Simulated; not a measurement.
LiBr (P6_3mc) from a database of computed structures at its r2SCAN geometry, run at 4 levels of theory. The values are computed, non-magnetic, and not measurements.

The LDA input:
```yaml
crystal:
  lattice:
    - [4.1569453814, 0.0, 0.0]
    - [-2.0784726907, 3.6000203024, 0.0]
    - [0.0, 0.0, 6.6891841554]
  atoms:
    - { symbol: Li, position: [0.6666666667, 0.3333333333, 0.8771944128] }
    - { symbol: Li, position: [0.3333333333, 0.6666666667, 0.3771944128] }
    - { symbol: Br, position: [0.6666666667, 0.3333333333, 0.4978035872] }
    - { symbol: Br, position: [0.3333333333, 0.6666666667, 0.9978035872] }
kpoints:
  mp_grid: { grid: [12, 12, 4] }
  band_path:
    path:
      - [0.0, 0.0, 0.0]
      - [0.5, 0.0, 0.0]
      - [0.3333333333, 0.3333333333, 0.0]
      - [0.0, 0.0, 0.5]
      - [0.5, 0.0, 0.5]
      - [0.3333333333, 0.3333333333, 0.5]
    npoints: 1
hamiltonian:
  xc: lda
scf:
  occupations: { method: fixed }
  n_extra_bands: 5
output:
  forces: true
  stress: true
  eigenvalues: true
  write_density: true
  write_potential: true
  elf: true
  volumetric_format: npy
```

Main results, then, where recorded, the levels near the gap in eV from the Fermi energy (columns number the bands from 0), one row a point of the path (Γ, M, K, A, L, H):
```
Crystal: 4 atoms, lattice volume = 100.104 Å³
Symmetry: 12 space group operations
Space group: P63mc (ITA 186)
```
```
Basis set: ecut = 420 eV, 1949 PW (Γ)
k-points: 57 of 576 (time reversal used)
SCF converged after 6 iterations
Free energy (F): -5797.186394 eV
Fermi energy:    -0.025532 eV
--- Stress (GPa, compression-positive) ---
       -1.716737       0.000000       0.000000
        0.000000      -1.716737       0.000000
        0.000000       0.000000      -1.756593
  P = ⅓ Tr σ = -1.7300 GPa (-17.300 kbar)
```
```tsv
band_7	band_8	band_9	band_10	band_11	band_12
-0.057	-0.057	0.000	4.603	6.631	8.404
-0.980	-0.657	-0.368	6.543	6.603	7.538
-1.054	-0.920	-0.920	6.394	8.382	8.735
-0.240	-0.240	-0.240	5.950	5.950	8.651
-0.695	-0.648	-0.648	6.035	6.035	8.366
-1.520	-0.462	-0.462	7.219	7.219	7.686
```

The LDA gap is direct at Γ: 4.60 eV.

Question: In the first input these blocks are replaced (the band path and keys that only write files left aside):
```yaml
hamiltonian:
  xc: pbe
scf:
  occupations: { method: fixed }
  n_extra_bands: 10
magnetization:
  noncollinear: true
  spin_orbit: true
```
What comes out?

Answer:
```
Basis set: ecut = 420 eV, 1949 PW (Γ)
k-points: 57 of 576 (time reversal used)
SCF converged after 7 iterations
Free energy (F): -5982.744579 eV
Fermi energy:    0.377253 eV
--- Stress (GPa, compression-positive) ---
        0.518072       0.000000       0.000000
        0.000000       0.518072       0.000000
        0.000000       0.000000       0.510377
  P = ⅓ Tr σ = 0.5155 GPa (5.155 kbar)
```
```tsv
band_14	band_15	band_16	band_17	band_18	band_19	band_20	band_21	band_22	band_23	band_24	band_25
-0.397	-0.397	-0.040	-0.040	0.000	0.000	4.823	4.823	6.764	6.764	8.483	8.483
-1.040	-1.040	-0.837	-0.837	-0.441	-0.441	6.687	6.687	6.746	6.746	7.661	7.661
-1.213	-1.213	-1.064	-0.953	-0.953	-0.936	6.543	6.543	8.538	8.538	8.750	8.862
-0.511	-0.511	-0.224	-0.224	-0.224	-0.224	6.134	6.134	6.134	6.134	8.724	8.724
-0.935	-0.935	-0.651	-0.651	-0.651	-0.651	6.196	6.196	6.196	6.196	8.436	8.436
-1.491	-1.491	-0.624	-0.624	-0.528	-0.528	7.343	7.343	7.353	7.353	7.796	7.796
```
PBE+SOC gives a direct gap of 4.82 eV at Γ. At this geometry PBE+SOC finds +0.52 GPa, compression counted positive: its own equilibrium volume is larger.

Question: In the first input these blocks are replaced (the band path and keys that only write files left aside):
```yaml
hamiltonian:
  xc: r2scan
```
What comes out?

Answer:
```
Basis set: ecut = 500 eV, 2551 PW (Γ)
k-points: 57 of 576 (time reversal used)
SCF converged after 6 iterations
Free energy (F): -6002.955608 eV
Fermi energy:    -0.175650 eV
--- Stress (GPa, compression-positive) ---
        0.004278       0.000000       0.000000
        0.000000       0.004278       0.000000
        0.000000       0.000000       0.001159
  P = ⅓ Tr σ = 0.0032 GPa (0.032 kbar)
```
```tsv
band_7	band_8	band_9	band_10	band_11	band_12
-0.059	-0.059	0.000	5.639	7.662	9.447
-0.953	-0.628	-0.358	7.449	7.506	8.500
-1.028	-0.897	-0.897	7.218	9.245	9.759
-0.235	-0.235	-0.235	6.983	6.983	9.674
-0.674	-0.629	-0.629	6.967	6.967	9.304
-1.473	-0.447	-0.447	8.241	8.241	8.532
```
The r2SCAN gap is direct at Γ: 5.64 eV. The mean stress is close to zero (0.00 GPa).

Question: In the first input these blocks are replaced (the band path and keys that only write files left aside):
```yaml
kpoints:
  mp_grid: { grid: [6, 6, 2] }
hamiltonian:
  xc: hse06
scf:
  occupations: { method: fixed }
  n_extra_bands: 10
magnetization:
  noncollinear: true
  spin_orbit: true
output:
  eigenvalues: true
```
What comes out?

Answer:
```
Basis set: ecut = 420 eV, 1949 PW (Γ)
k-points: 14 of 72
Exchange kernel: α = 0.2500, screened, ω = 0.2079 Å⁻¹, Wigner–Seitz truncation, v(0) = 1033.5232 eV·Å³, q-mesh 6×6×2
hybrid outer 1: dexx = +3.526e-3 eV, tail = 2.06e-5 eV
hybrid outer 2: dexx = +5.082e-7 eV, tail = 1.80e-7 eV, Δε = 1.55e-3 eV
hybrid SCF converged: 2 outer / 8 inner (+3 warm-up)
Free energy (F): -5984.747296 eV
Fermi energy:    -0.470591 eV
```
```tsv
band_14	band_15	band_16	band_17	band_18	band_19	band_20	band_21	band_22	band_23	band_24	band_25
-0.425	-0.425	-0.043	-0.043	0.000	0.000	5.992	5.992	7.995	7.995	9.804	9.804
-1.112	-1.112	-0.886	-0.886	-0.469	-0.469	7.864	7.864	7.916	7.916	8.891	8.891
-1.297	-1.297	-1.132	-1.020	-1.020	-1.005	7.675	7.675	9.729	9.729	10.040	10.161
-0.544	-0.544	-0.239	-0.239	-0.239	-0.239	7.343	7.343	7.343	7.343	10.041	10.041
-0.997	-0.997	-0.695	-0.695	-0.695	-0.695	7.363	7.363	7.363	7.363	9.689	9.689
-1.584	-1.584	-0.666	-0.666	-0.564	-0.564	8.589	8.589	8.598	8.598	8.972	8.972
```
With HSE06+SOC the gap is 5.99 eV and direct, at Γ.

The hybrids run on coarser meshes, which limits their stresses and small splittings of levels.

Totals of different functionals, or with and without spin-orbit coupling, can't be compared.

Only the levels marked +SOC include spin-orbit coupling.

The meshes of the hybrids are coarse, so their gaps aren't converged to the digits shown.

Run times: 7 timed runs behind this (inputs of 4 atoms) needed 8.1 s to 9.1 min of wall time each (median 21 s), on 2 threads of Arm Neoverse N1. Of these: PBE relaxation, 8.1 s; LDA single point, 10 s; PBE band structure, 14 s; r2SCAN single point, 21 s; r2SCAN relaxation, 23 s. Launch command: `dft run input.yaml --threads 2 --pin off --max-ram 2211MiB --backend cpu --events-out ev --progress --plain --runs-dir out`. The times give a sense of scale, and aren't a controlled comparison. The hosts were shared, and the program was a development build.
